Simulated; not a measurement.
A crystal relaxed with r2SCAN has space group P4/nmm:1 (No. 129) and a = 5.300 Å, c = 3.969 Å.

| atom | site | x | y | z |
| --- | --- | --- | --- | --- |
| Xx | 2c | 0.5000 | 0.0000 | 0.9300 |
| O | 4d | 0.2500 | 0.7500 | 0.0000 |
| O | 2c | 0.5000 | 0.0000 | 0.4919 |

r2SCAN gives an indirect gap of 0.937 eV, from Z to Γ; the least direct gap is 0.944 eV at Γ. Least and direct gap differ so little that the kind isn't settled. A second conduction valley, at Z, lies only 7 meV higher, so their order isn't settled. With HSE06 the valence top lies at Z and the conduction bottom at Γ, 1.74 eV higher; the smallest vertical gap, at Γ, is 1.75 eV. Least and direct gap differ so little that the kind isn't settled. A second conduction valley, at Z, lies only 12 meV higher, so their order isn't settled. PBE gives an indirect gap of 0.64 eV, from Z to Γ; the least direct gap is 0.65 eV at Γ. Least and direct gap differ so little that the kind isn't settled. A second conduction valley, at Z, lies only 9 meV higher, so their order isn't settled. Meshes: r2SCAN 6×6×6, HSE06 4×4×4, PBE 6×6×6. r2SCAN's ε∞ is 6.6 along x and y, 4.2 along z.

Question: Which element is Xx?
A. Mo
B. Cr
C. W

Answer: C. Xx is W: an 8-atom cell of WO3 started from a crystallographic database. W has 6 O at 1.74–2.23 Å; O has 2 W at 1.89 Å; O has 2 W at 1.74–2.23 Å.

No spin polarisation and no zero-point or thermal motion.

Spin-orbit coupling is left out, which matters wherever the heavy atoms make up the band edges.

The meshes of the hybrids are coarse, so their gaps aren't converged to the digits shown.

For a response run the program warns that the ground state's bands aren't all converged, so ε∞ carries an extra error.

Timing: 7 timed runs behind this (inputs of 8 atoms) took 6.2 s to 2.3 min of wall time each (median 28 s), on 2 threads of AMD EPYC 7R13 (Zen 3), plus one NVIDIA H100 GPU for 3 of the runs. Among them: PBE band structure, 6.2 s on 2 threads; r2SCAN single point, 8.1 s on 2 threads; PBE relaxation, 18 s on 2 threads; r2SCAN relaxation, 28 s on 2 threads; HSE06 single point, 2.2 min on one NVIDIA H100 GPU, with 2 threads. Each time covers all that its run computed. The hosts were shared, and the program was a development build.
